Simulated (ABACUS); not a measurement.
# LaMg (Pm-3m) in ABACUS: notebook

Runs on LaMg. Level: PBE. Tasks: equation of state.

All numbers are computed with ABACUS 3.10.1; they aren't measurements. Logs are shortened: lines on timing, memory, paths and dates and some standing lists are left out, and cuts for length are marked.

## (1) Starting point

The structure is cubic, space group Pm-3m (No. 221). Conventional cell: a = 3.965 Å, b = 3.965 Å, c = 3.965 Å, α = 90.00°, β = 90.00°, γ = 90.00°. La (site symmetry m-3m) is surrounded by 8 Mg at 3.43 Å. Around Mg (site symmetry m-3m) lie 8 La at 3.43 Å.

## (2) Equation of state, PBE, 29.30 Å³/atom (volume scaled by 0.94)

INPUT reads:

```
INPUT_PARAMETERS
suffix              LaMg
calculation         scf
basis_type          lcao
pseudo_dir          ./
orbital_dir         ./
symmetry            1
dft_functional      pbe
ecutwfc             111
pseudo_rcut         10
nspin               1
nbands              15
ks_solver           genelpa
smearing_method     fd
smearing_sigma      0.00367493
scf_thr             1e-07
scf_nmax            100
mixing_type         broyden
mixing_beta         0.7
cal_force           1
cal_stress          1
out_mul             1
```

STRU reads:

```
ATOMIC_SPECIES
La 138.9055 La.upf
Mg 24.3050 Mg.upf

NUMERICAL_ORBITAL
La_confined-atom_8au_2s1p1d.orb
Mg_confined-atom_8au_2s1p.orb

LATTICE_CONSTANT
1.8897261246

LATTICE_VECTORS
3.8840589211 0.0000000000 0.0000000000
0.0000000000 3.8840589211 0.0000000000
0.0000000000 0.0000000000 3.8840589211

ATOMIC_POSITIONS
Direct

La
0.0
1
0.5000000000 0.5000000000 0.5000000000 1 1 1

Mg
0.0
1
0.0000000000 0.0000000000 0.0000000000 1 1 1
```

KPT reads:

```
K_POINTS
0
Gamma
7 7 7 0 0 0
```

Potentials or basis: PseudoDojo NC SR 0.4.1 PBE standard, SZ LCAO (the cutoffs set its grid).

On the command line:

```bash
> OMP_NUM_THREADS=1 mpirun -np 4 abacus > log
```

running log:

```text
ABACUS v3.10.1

               Atomic-orbital Based Ab-initio Computation at UStc

 ------------------------------------------------------------------------------------

 READING GENERAL INFORMATION
                           global_out_dir = OUT.LaMg/
                           global_in_card = INPUT
                               pseudo_dir = ./
[... 8 lines left out ...]

 READING ATOM TYPE 1
                               atom label = La
                      L=0, number of zeta = 2
                      L=1, number of zeta = 1
                      L=2, number of zeta = 1
             number of atom for this type = 1

 READING ATOM TYPE 2
                               atom label = Mg
                      L=0, number of zeta = 2
                      L=1, number of zeta = 1
             number of atom for this type = 1

                        TOTAL ATOM NUMBER = 2
DIRECT COORDINATES
    atom                   x                   y                   z     mag                  vx                  vy                  vz
taud_La1            0.5000000000        0.5000000000        0.5000000000  0.0000        0.0000000000        0.0000000000        0.0000000000
taud_Mg1            0.0000000000        0.0000000000        0.0000000000  0.0000        0.0000000000        0.0000000000        0.0000000000

                          Volume (Bohr^3) = 395.416
                             Volume (A^3) = 58.5945

 Lattice vectors: (Cartesian coordinate: in unit of a_0)
             +3.88406                  +0                  +0
                   +0            +3.88406                  +0
                   +0                  +0            +3.88406
 Reciprocal vectors: (Cartesian coordinate: in unit of 2 pi/a_0)
            +0.257463                  -0                  +0
                   -0           +0.257463                  -0
                   +0                  -0           +0.257463
 The esolver type has been set to : ksdft_lcao

                PAO radial cut off (Bohr) = 10

 Read in pseudopotential file is La.upf
                     pseudopotential type = NC
          exchange-correlation functional = PBE
                 nonlocal core correction = 1
                        valence electrons = 11
                                     lmax = 3
                           number of zeta = 4
                     number of projectors = 8
                           L of projector = 0
                           L of projector = 0
                           L of projector = 1
                           L of projector = 1
                           L of projector = 2
                           L of projector = 2
                           L of projector = 3
                           L of projector = 3
                PAO radial cut off (Bohr) = 10

 Read in pseudopotential file is Mg.upf
[... 185 lines left out ...]
             meshcell numbers in big cell = [ 5, 5, 5 ]
                        extended fft grid = [ 11, 11, 11 ]
                dimension of extened grid = [ 33, 33, 33 ]
                            UnitCellTotal = 125
              Atom number in sub-FFT-grid = 2
    Local orbitals number in sub-FFT-grid = 15
                                ParaV.nnr = 2802
                                 init_chg = atomic

 LCAO ALGORITHM --------------- ION=   1  ELEC=   1--------------------------------

 Density error is 0.0652711564198
----------------------------------------------------------
     Energy           Rydberg                 eV
----------------------------------------------------------
 E_KohnSham     -188.8088797026      -2568.8765969519
 E_Harris       -189.4690882946      -2577.8591956722
 E_Fermi        0.7189366767         9.7816353048
----------------------------------------------------------
[... 69 lines left out ...]
 Density error is 3.994131649e-08
----------------------------------------------------------
     Energy           Rydberg                 eV
----------------------------------------------------------
 E_KohnSham     -188.8115379305      -2568.9127639985
 E_KS(sigma->0) -188.8112413092      -2568.9087282582
 E_Harris       -188.8115380077      -2568.9127650488
 E_band         -27.6299451044       -375.9246888476
 E_one_elec     -98.7608307748       -1343.7100377517
 E_Hartree      52.1896600926        710.0767539424
 E_xc           -32.7725101795       -445.8928762036
 E_Ewald        -109.4672638262      -1489.3785325050
 E_entropy(-TS) -0.0005932427        -0.0080714806
 E_descf        0.0000000000         0.0000000000
 E_exx          0.0000000000         0.0000000000
 E_Fermi        0.7896711665         10.7440274106
----------------------------------------------------------

 charge density convergence is achieved
 final etot is -2568.912764 eV
 EFERMI = 10.744027411 eV

 STATE ENERGY(eV) AND OCCUPATIONS    NSPIN == 1
 1/20 kpoint (Cartesian) = 0.0000 0.0000 0.0000 (1956 pws)
       1       -67.6560     0.00583090
       2       -34.4284     0.00583090
       3       -34.4284     0.00583090
       4       -34.4284     0.00583090
       5       -21.5749     0.00583090
       6       -5.21731     0.00583090
       7       -5.21731     0.00583090
       8       -5.21731     0.00583090
       9        4.17250     0.00583090
      10        9.54607     0.00583090
      11        9.54607     0.00583090
      12        14.4452    4.14764e-35
      13        14.4452    4.14764e-35
      14        14.4452    4.14764e-35
      15        19.7931    1.46617e-81
[... 71 lines left out ...]
       2       -34.4293       0.139942
       3       -34.4286       0.139942
       4       -34.4283       0.139942
       5       -21.5319       0.139942
       6       -5.68015       0.139942
       7       -5.31768       0.139942
       8       -5.17243       0.139942
       9        5.56100       0.139942
      10        9.60201       0.139942
      11        10.4770       0.139274
      12        12.1962    3.40873e-14
      13        12.7646    3.93601e-19
      14        14.0926    1.14918e-30
      15        15.5009    6.73409e-43

[... levels at 14 further k points ...]

 correction force for each atom along direction 1 is -3.65576e-15
 correction force for each atom along direction 2 is -9.02347e-15
 correction force for each atom along direction 3 is -7.97719e-15
------------------------------------------------------------------------------------------
 TOTAL-FORCE (eV/Angstrom)
------------------------------------------------------------------------------------------
                       La1         0.0000000000         0.0000000000         0.0000000000
                       Mg1         0.0000000000         0.0000000000         0.0000000000
------------------------------------------------------------------------------------------

----------------------------------------------------------------
 TOTAL-STRESS (KBAR)
----------------------------------------------------------------
       -12.2704949111        -0.0000000000        -0.0000000000
        -0.0000000000       -12.2704949111         0.0000000000
         0.0000000000        -0.0000000000       -12.2704949111
----------------------------------------------------------------
 TOTAL-PRESSURE: -12.270495 KBAR

 --------------------------------------------
 !FINAL_ETOT_IS -2568.9127639984635607 eV
 --------------------------------------------
```

stdout:

```text
ABACUS v3.10.1

               Atomic-orbital Based Ab-initio Computation at UStc

%%%%%%%%%%%%%%%%%%%%%%%%%%%%%%%%%%%%%%%%%%%%%%%%%%%%%%%%%%%%%%%%%%%%%%%%%%%%%%%%%%%%%%%%%%%%%%%%%%%%%%%%%
 Warning: the number of valence electrons in pseudopotential > 3 for La: [Xe] 5d1 6s2
[... 35 lines left out ...]
 TOTAL-STRESS (KBAR)
----------------------------------------------------------------
       -12.2704949111        -0.0000000000        -0.0000000000
        -0.0000000000       -12.2704949111         0.0000000000
         0.0000000000        -0.0000000000       -12.2704949111
----------------------------------------------------------------
 TOTAL-PRESSURE: -12.270495 KBAR
```

Wall time 1.5 s (4 MPI ranks of AMD EPYC 9B45 (Zen 5), shared host); peak memory 0.44 GiB.

These settings aren't checked as converged: the numbers below hold their error.

Results:

| Quantity | Value |
| --- | --- |
| Free energy | -2568.9128 eV |
| Pressure | -1.2 GPa |
| Band gap on the k mesh | none (metal or under the smearing width) |
| Mulliken charges | La -0.53; Mg +0.53 e |

Caveat: the atomic orbitals were generated for these runs and aren't a published set; Mulliken charges move with the basis; the basis of atomic orbitals isn't converged, which shifts pressures, moduli and gaps.

## (3) Equation of state, PBE, 29.92 Å³/atom (volume scaled by 0.96)

INPUT is that of step 2.

Edit STRU of step 2 so:

```diff
@@ -12,5 +12,5 @@
 LATTICE_VECTORS
-3.8840589211 0.0000000000 0.0000000000
-0.0000000000 3.8840589211 0.0000000000
-0.0000000000 0.0000000000 3.8840589211
+3.9114123499 0.0000000000 0.0000000000
+0.0000000000 3.9114123499 0.0000000000
+0.0000000000 0.0000000000 3.9114123499
```

KPT is that of step 2.

Potentials or basis: PseudoDojo NC SR 0.4.1 PBE standard, SZ LCAO (the cutoffs set its grid).

On the command line:

```bash
> OMP_NUM_THREADS=1 mpirun -np 4 abacus > log
```

Run time: 1.5 s. Hardware: 4 MPI ranks of AMD EPYC 9B45 (Zen 5), shared host; peak memory 0.44 GiB.

These settings aren't checked as converged: the numbers below hold their error.

Results:

| Quantity | Value |
| --- | --- |
| Free energy | -2568.8996 eV |
| Pressure | -2.2 GPa |
| Band gap on the k mesh | none (metal or under the smearing width) |
| Mulliken charges | La -0.51; Mg +0.51 e |

Caveat: the atomic orbitals were generated for these runs and aren't a published set; Mulliken charges move with the basis; the basis of atomic orbitals isn't converged, which shifts pressures, moduli and gaps.

## (4) Equation of state, PBE, 30.54 Å³/atom (volume scaled by 0.98)

INPUT is that of step 3.

Edit STRU of step 3 so:

```diff
@@ -12,5 +12,5 @@
 LATTICE_VECTORS
-3.9114123499 0.0000000000 0.0000000000
-0.0000000000 3.9114123499 0.0000000000
-0.0000000000 0.0000000000 3.9114123499
+3.9383884599 0.0000000000 0.0000000000
+0.0000000000 3.9383884599 0.0000000000
+0.0000000000 0.0000000000 3.9383884599
```

KPT is that of step 3.

On the command line:

```bash
> OMP_NUM_THREADS=1 mpirun -np 4 abacus > log
```

It took 1.4 s on 4 MPI ranks of AMD EPYC 9B45 (Zen 5), shared host; peak memory 0.44 GiB.

These settings aren't checked as converged: the numbers below hold their error.

What came out:

```
Free energy            : -2568.8795 eV
Pressure               : -3.0 GPa
Band gap on the k mesh : none (metal or under the smearing width)
Mulliken charges       : La -0.50; Mg +0.50 e
```

Caveat: the atomic orbitals were generated for these runs and aren't a published set; Mulliken charges move with the basis; the basis of atomic orbitals isn't converged, which shifts pressures, moduli and gaps.

## (5) Equation of state, PBE, 31.17 Å³/atom

INPUT is that of step 4.

Edit STRU of step 4 so:

```diff
@@ -12,5 +12,5 @@
 LATTICE_VECTORS
-3.9383884599 0.0000000000 0.0000000000
-0.0000000000 3.9383884599 0.0000000000
-0.0000000000 0.0000000000 3.9383884599
+3.9650000000 0.0000000000 0.0000000000
+0.0000000000 3.9650000000 0.0000000000
+0.0000000000 0.0000000000 3.9650000000
```

KPT is that of step 4.

On the command line:

```bash
> OMP_NUM_THREADS=1 mpirun -np 4 abacus > log
```

Wall time 2.3 s (4 MPI ranks of AMD EPYC 9B45 (Zen 5), shared host); peak memory 0.44 GiB.

The run converged, but some of its settings lie outside the range that counts as converged, so its numbers aren't taken as properties of the crystal.

What came out:

* Free energy: -2568.8532 eV
* Pressure: -3.7 GPa
* Band gap on the k mesh: none (metal or under the smearing width)
* Mulliken charges: La -0.49; Mg +0.49 e

Caveat: the atomic orbitals were generated for these runs and aren't a published set; Mulliken charges move with the basis; the basis of atomic orbitals isn't converged, which shifts pressures, moduli and gaps.

## (6) Equation of state, PBE, 31.79 Å³/atom (volume scaled by 1.02)

INPUT is that of step 5.

Edit STRU of step 5 so:

```diff
@@ -12,5 +12,5 @@
 LATTICE_VECTORS
-3.9650000000 0.0000000000 0.0000000000
-0.0000000000 3.9650000000 0.0000000000
-0.0000000000 0.0000000000 3.9650000000
+3.9912590434 0.0000000000 0.0000000000
+0.0000000000 3.9912590434 0.0000000000
+0.0000000000 0.0000000000 3.9912590434
```

KPT is that of step 5.

Potentials or basis: PseudoDojo NC SR 0.4.1 PBE standard, SZ LCAO (the cutoffs set its grid).

On the command line:

```bash
> OMP_NUM_THREADS=1 mpirun -np 4 abacus > log
```

Run time: 2 s. Hardware: 4 MPI ranks of AMD EPYC 9B45 (Zen 5), shared host; peak memory 0.44 GiB.

The run converged, but some of its settings lie outside the range that counts as converged, so its numbers aren't taken as properties of the crystal.

What came out:

- Free energy: -2568.8219 eV
- Pressure: -4.4 GPa
- Band gap on the k mesh: none (metal or under the smearing width)
- Mulliken charges: La -0.47; Mg +0.47 e

Caveat: the atomic orbitals were generated for these runs and aren't a published set; Mulliken charges move with the basis; the basis of atomic orbitals isn't converged, which shifts pressures, moduli and gaps.

## (7) Equation of state, PBE, 32.41 Å³/atom (volume scaled by 1.04)

INPUT is that of step 6.

Edit STRU of step 6 so:

```diff
@@ -12,5 +12,5 @@
 LATTICE_VECTORS
-3.9912590434 0.0000000000 0.0000000000
-0.0000000000 3.9912590434 0.0000000000
-0.0000000000 0.0000000000 3.9912590434
+4.0171770361 0.0000000000 0.0000000000
+0.0000000000 4.0171770361 0.0000000000
+0.0000000000 0.0000000000 4.0171770361
```

KPT is that of step 6.

On the command line:

```bash
> OMP_NUM_THREADS=1 mpirun -np 4 abacus > log
```

Run time: 2.3 s. Hardware: 4 MPI ranks of AMD EPYC 9B45 (Zen 5), shared host; peak memory 0.44 GiB.

The run converged, but some of its settings lie outside the range that counts as converged, so its numbers aren't taken as properties of the crystal.

Results:

```
Free energy            : -2568.7854 eV
Pressure               : -4.9 GPa
Band gap on the k mesh : none (metal or under the smearing width)
Mulliken charges       : La -0.46; Mg +0.46 e
```

Caveat: the atomic orbitals were generated for these runs and aren't a published set; Mulliken charges move with the basis; the basis of atomic orbitals isn't converged, which shifts pressures, moduli and gaps.

## (8) Equation of state, PBE, 33.04 Å³/atom (volume scaled by 1.06)

INPUT is that of step 7.

Edit STRU of step 7 so:

```diff
@@ -12,5 +12,5 @@
 LATTICE_VECTORS
-4.0171770361 0.0000000000 0.0000000000
-0.0000000000 4.0171770361 0.0000000000
-0.0000000000 0.0000000000 4.0171770361
+4.0427648409 0.0000000000 0.0000000000
+0.0000000000 4.0427648409 0.0000000000
+0.0000000000 0.0000000000 4.0427648409
```

KPT is that of step 7.

On the command line:

```bash
> OMP_NUM_THREADS=1 mpirun -np 4 abacus > log
```

Wall time 2.1 s (4 MPI ranks of AMD EPYC 9B45 (Zen 5), shared host); peak memory 0.44 GiB.

These settings aren't checked as converged: the numbers below hold their error.

What came out:

```
Free energy            : -2568.7450 eV
Pressure               : -5.5 GPa
Band gap on the k mesh : none (metal or under the smearing width)
Mulliken charges       : La -0.45; Mg +0.45 e
```

Caveat: the atomic orbitals were generated for these runs and aren't a published set; Mulliken charges move with the basis; the basis of atomic orbitals isn't converged, which shifts pressures, moduli and gaps.

## (9) Equation of state, PBE

Potentials or basis: PseudoDojo NC SR 0.4.1 PBE standard, SZ LCAO (the cutoffs set its grid).

No new run: the results of the series are fitted here.

The run converged, but some of its settings lie outside the range that counts as converged, so its numbers aren't taken as properties of the crystal.

What came out:

```
Equilibrium volume : 28.59 Å³/atom (rough: see the caveat)
Bulk modulus       : 53 GPa (rough)
```

Caveat: the atomic orbitals were generated for these runs and aren't a published set; the minimum lies near or beyond the end of the volumes run; the basis of atomic orbitals isn't converged, which shifts pressures, moduli and gaps.
